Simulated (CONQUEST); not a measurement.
## GaAs: equation of state with PBE

Crystal: GaAs.

```
As Ga
1.0
     3.99777    0.00000    0.00000
     0.00000    3.99777    0.00000
     0.00000    0.00000    5.65370
As Ga
2 2
Cartesian
  0.0000 1.9989 1.4134
  1.9989 0.0000 4.2403
  0.0000 0.0000 0.0000
  1.9989 1.9989 2.8268
```

```yaml
Program: CONQUEST 1.3
Task: equation of state
Functional: PBE
Potentials_or_basis: PseudoDojo NC PBE, SZP, grid of 40 × 40 × 60 points
k_mesh: 7 × 7 × 5
Occupations: fermi-dirac, width 0.05 eV
Spin: no spin polarisation
```

```
Equilibrium volume : 25.54 Å³/atom (rough: see the caveat)
Bulk modulus       : 33 GPa (rough)
```

Energy against volume, from the lowest point:
| volume (Å³/atom) | energy (meV/atom) |
| --- | --- |
| 21.234 | 122.21 |
| 21.686 | 88.64 |
| 22.138 | 61.28 |
| 22.590 | 39.74 |
| 23.041 | 22.65 |
| 23.493 | 9.28 |
| 23.945 | 0.00 |

All runs of the series together: 7.9 min on 1 thread of Intel(R) Xeon(R) Platinum 8375C CPU @ 2.90GHz (Ice Lake) (shared host).

Caveat: the minimum lies near or beyond the end of the volumes run; the atomic basis is small; the fit is doubtful: noisy points or a state that changes with volume; the basis of atomic orbitals isn't converged, which shifts pressures, moduli and gaps.
